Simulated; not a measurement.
A plane-wave DFT run (scalar-relativistic PAW potentials unless the input names others): input and command.

```yaml
crystal:
  lattice:
    - [0.0, 3.69878, 3.69878]
    - [3.69878, 0.0, 3.69878]
    - [3.69878, 3.69878, 0.0]
  atoms:
    - { symbol: Ba, position: [0.5, 0.5, 0.5] }
    - { symbol: S, position: [0.0, 0.0, 0.0] }
    - { symbol: O, position: [0.116388, 0.116388, 0.116388] }
    - { symbol: O, position: [0.650836, 0.116388, 0.116388] }
    - { symbol: O, position: [0.116388, 0.650836, 0.116388] }
    - { symbol: O, position: [0.116388, 0.116388, 0.650836] }
basis:
  ecutwfc: 420
  xc_grid: 4
kpoints:
  mp_grid: { grid: [6, 6, 6] }
hamiltonian:
  xc: pbe
scf:
  occupations: { method: gaussian, width: 0.02 }
  convergence: { dr2_threshold: 1.0e-11 }
output:
  forces: true
  eigenvalues: true
  stress: true
relax:
  adjacent_minimum: "off"
  f_tol: 0.005
  max_steps: 80
  cell: { stress_tol: 0.05 }
```

```bash
dft run input.yaml --threads 4 --pin off --max-ram 9216MiB --backend cpu --events-out ev --progress --plain --runs-dir out
```

Abridged log:
```
Basis set: ecut = 420 eV, 1989 PW (Γ), exchange–correlation on 144×144×144 points (64 copies of the dense FFT grid, shifted against one another)
Bands: 26, of which v1, the nominal top of the filled ones, is band 20 counted from 1 (19 counted from 0)
Symmetry: 24 space group operations
k-points: 16 of 216 (time reversal used)
SCF iter   1: F=—  HF=-9124.062334 eV  |F-HF|=—  |Δ(HF+E_count)|=         —  Δρ=1.94e-3  dr2=6.72e-3  ethr=1.77e-3  ⟨swp⟩=10.1  Hψ=2782  notcnv=0
SCF iter   2: F=—  HF=-9124.060479 eV  |F-HF|=—  |Δ(HF+E_count)|=   1.86e-3  Δρ=1.42e-3  dr2=1.58e-3  ethr=1.68e-5  ⟨swp⟩=3.6  Hψ=1056  notcnv=0  defer=25
SCF iter   3: F=—  HF=-9124.064777 eV  |F-HF|=—  |Δ(HF+E_count)|=   4.30e-3  Δρ=5.39e-4  dr2=3.87e-4  ethr=3.94e-6  ⟨swp⟩=3.0  Hψ=774  notcnv=0  defer=25
SCF iter   4: F=—  HF=-9124.065769 eV  |F-HF|=—  |Δ(HF+E_count)|=   9.92e-4  Δρ=1.23e-4  dr2=2.05e-5  ethr=9.68e-7  ⟨swp⟩=2.0  Hψ=647  notcnv=0  defer=25
SCF iter   5: F=—  HF=-9124.065798 eV  |F-HF|=—  |Δ(HF+E_count)|=   2.83e-5  Δρ=3.56e-5  dr2=9.56e-7  ethr=5.12e-8  ⟨swp⟩=2.0  Hψ=711  notcnv=0  defer=25
SCF iter   6: F=—  HF=-9124.065802 eV  |F-HF|=—  |Δ(HF+E_count)|=   3.86e-6  Δρ=8.64e-6  dr2=4.56e-8  ethr=2.39e-9  ⟨swp⟩=2.0  Hψ=647  notcnv=0  defer=25
SCF iter   7: F=—  HF=-9124.065802 eV  |F-HF|=—  |Δ(HF+E_count)|=   1.12e-7  Δρ=1.05e-6  dr2=5.75e-10  ethr=1.14e-10  ⟨swp⟩=2.0  Hψ=612  notcnv=0  defer=25
SCF iter   8: F=—  HF=-9124.065802 eV  |F-HF|=—  |Δ(HF+E_count)|=   4.16e-9  Δρ=1.44e-7  dr2=1.72e-11  ethr=1.44e-12  ⟨swp⟩=2.0  Hψ=711  notcnv=0  defer=25
   ...
SCF iter   6: F=—  HF=-9124.068304 eV  |F-HF|=—  |Δ(HF+E_count)|=   2.94e-9  Δρ=6.01e-7  dr2=1.52e-10  ethr=7.67e-12  ⟨swp⟩=2.2  Hψ=678  notcnv=0
SCF iter   7: F=-9124.068304 eV  HF=-9124.068304 eV  |F-HF|=3.64e-12  |Δ(HF+E_count)|=  4.02e-10  Δρ=5.65e-8  dr2=1.12e-12  ethr=1.00e-12  ⟨swp⟩=5.4  Hψ=2223  notcnv=0
SCF 4 converged in 7 iterations: F = -9124.068304 eV  dr2 = 1.12e-12
relax step   4: F+E_penalty+E_count = -9124.06830375 eV  Δ(F+E_penalty+E_count) = +3.221e-4 eV  max|allowed force component| = 1.300e-3 eV/Å  Δτ_max = 0.0002 Å  P = +0.005 GPa  Ω = 100.948 Å³  energy of the carried Pulay correction = +7.530e-4 eV  (7 SCF iters, accepted)
Initial wavefunctions: pseudopotential atomic-orbital guess (no wavefunctions were taken with the density)
SCF iter   1: F=—  HF=-9124.067423 eV  |F-HF|=—  |Δ(HF+E_count)|=         —  Δρ=2.23e-5  dr2=7.21e-8  ethr=8.89e-7  ⟨swp⟩=3.4  Hψ=3871  notcnv=0
SCF iter   2: F=—  HF=-9124.067423 eV  |F-HF|=—  |Δ(HF+E_count)|=   6.61e-7  Δρ=9.93e-6  dr2=1.87e-8  ethr=1.80e-10  ⟨swp⟩=3.0  Hψ=916  notcnv=0
SCF iter   3: F=—  HF=-9124.067423 eV  |F-HF|=—  |Δ(HF+E_count)|=   2.96e-8  Δρ=3.81e-6  dr2=2.77e-9  ethr=4.68e-11  ⟨swp⟩=2.0  Hψ=592  notcnv=0
SCF iter   4: F=—  HF=-9124.067423 eV  |F-HF|=—  |Δ(HF+E_count)|=   4.28e-9  Δρ=5.17e-7  dr2=1.87e-10  ethr=6.92e-12  ⟨swp⟩=2.0  Hψ=720  notcnv=0
SCF iter   5: F=—  HF=-9124.067423 eV  |F-HF|=—  |Δ(HF+E_count)|=  4.18e-11  Δρ=2.18e-7  dr2=5.24e-11  ethr=1.00e-12  ⟨swp⟩=2.2  Hψ=720  notcnv=0
SCF iter   6: F=-9124.067423 eV  HF=-9124.067423 eV  |F-HF|=1.82e-12  |Δ(HF+E_count)|=  1.82e-12  Δρ=8.28e-8  dr2=6.90e-12  ethr=1.00e-12  ⟨swp⟩=5.1  Hψ=1959  notcnv=0
SCF 5 converged in 6 iterations: F = -9124.067423 eV  dr2 = 6.90e-12
SCF converged after 6 iterations
Free energy (F): -9124.067423 eV
Harris-Foulkes:  -9124.067423 eV  (|F-HF|=1.82e-12)
Internal energy: -9124.067423 eV  (E = F + TS)
E sigma→0 (E₀):  -9124.067423 eV
Fermi energy:    6.877986 eV
--- Forces (eV/Å), atoms counted from 1 ---
  atom   1  Ba     0.00000000     0.00000000     0.00000000
  atom   2  S      0.00000000     0.00000000     0.00000000
  atom   3  O      0.00115946     0.00115946     0.00115946
  atom   4  O      0.00115946    -0.00115946    -0.00115946
  atom   5  O     -0.00115946     0.00115946    -0.00115946
  atom   6  O     -0.00115946    -0.00115946     0.00115946
--- Stress (GPa, compression-positive) ---
       -0.007439       0.000000       0.000000
        0.000000      -0.007439       0.000000
        0.000000       0.000000      -0.007439
  P = ⅓ Tr σ = -0.0074 GPa (-0.074 kbar)
--- Relaxed structure (4 steps of the walk, 4 accepted, 1 SCFs on fresh bases) ---
  F+E_penalty+E_count = -9124.06742324 eV   max|allowed force component| = 1.159e-3 eV/Å   (the final SCF, on the basis selected at the relaxed cell)
  cell:  # Å, volume = 100.9482 Å³
    - [0.0, 3.69563914, 3.69563914]
    - [3.69563914, 0.0, 3.69563914]
    - [3.69563914, 3.69563914, 0.0]
  atoms:
    - { symbol: Ba, position: [0.49999999, 0.49999999, 0.49999999] }
    - { symbol: S, position: [0.0, 0.0, 0.0] }
    - { symbol: O, position: [0.11677379, 0.11677379, 0.11677379] }
    - { symbol: O, position: [0.64967860, 0.11677379, 0.11677379] }
    - { symbol: O, position: [0.11677379, 0.64967860, 0.11677379] }
    - { symbol: O, position: [0.11677379, 0.11677379, 0.64967860] }
```

Apart from outputs and empty bands, the input differs from a reference run on usual settings in basis.xc_grid: not typed → 4; scf.convergence.dr2_threshold: not typed → 1e-11. The reference, at the same start, ended its own course with a relaxed volume of 16.82 Å³/atom, pressure -0.01 GPa, largest force 0.002 eV/Å, gap on the mesh 4.49 eV. This run converged in 38 SCF iterations over all its steps (reference: 26) with an energy at zero smearing 0.01 meV/atom below the reference's, a relaxed volume of 16.82 Å³/atom, pressure -0.01 GPa, largest force 0.002 eV/Å, gap on the mesh 4.49 eV.

Time: 13 s on 4 threads of AMD EPYC 7R43 64-Core Processor (Zen 3) (shared host), peak memory 0.53 GiB.